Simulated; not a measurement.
Crystal: Ta2O5.

```xyz
7
Lattice="3.6770 0.0000 0.0000 0.0000 3.8970 0.0000 0.0000 0.0000 6.2170" Properties=species:S:1:pos:R:3 pbc="T T T"
Ta    0.0000    0.0000    0.0000
Ta    1.8385    0.0000    3.1085
O     0.0000    1.9485    0.0000
O     1.8385    0.0000    0.0000
O     1.8385    1.9485    3.1085
O     0.0000    0.0000    4.2338
O     0.0000    0.0000    1.9832
```

- Program: an electronic-structure code
- Task: relaxation of cell and atoms
- Functional: PBE
- Potentials or basis: built-in PAW
- Cutoff: 420 eV (not typed: the program's choice for these potentials)
- k mesh: 7 × 7 × 5
- Occupations: fermi-dirac, width 0.05 eV
- Spin: no spin polarisation

At the start: volume 12.73 Å³/atom.

Question: Where does the relaxation end?

Answer: It ends after 9 steps and the volume is 13.37 Å³/atom (+5.0 %); space group Pmmm (No. 47, to 0.05 Å).

Step by step:
```csv
step,energy change (eV),largest force (eV/Å),volume (Å³)
1,0.0000,0.8487,89.09
2,-0.1934,0.6037,93.52
3,-0.2079,0.0497,93.28
4,-0.2099,0.0031,93.23
5,-0.2098,0.0006,93.27
6,-0.2373,0.0011,93.27
7,-0.2371,0.0045,93.53
8,-0.2369,0.0000,93.58
9,-0.2383,0.0000,93.58
```

Final structure:
```
Ta O
1.0
     3.69212    0.00000    0.00000
     0.00000    3.88431    0.00000
     0.00000    0.00000    6.52507
Ta O
2 5
Direct
  0.00000 0.00000 0.00000
  0.50000 0.00000 0.50000
  0.00000 0.50000 0.00000
  0.50000 0.00000 0.00000
  0.50000 0.50000 0.50000
  0.00000 0.00000 0.67966
  0.00000 0.00000 0.32034
```

Caveat: the plane-wave basis is chosen anew once the cell has moved, so the energies of steps on either side of that aren't comparable; the pressure holds a Pulay correction of +0.6 GPa for the finite cutoff.

The PBE cell relaxation behind this (7 atoms in its input) took 27 s of wall time on 4 threads of Arm Neoverse V1, with a peak memory of 0.47 GiB. The command was `dft run input.yaml --threads 4 --pin off --max-ram 11264MiB --backend cpu --events-out ev --progress --plain --runs-dir out`. The host was shared, so the time is rough. The program was a development build.
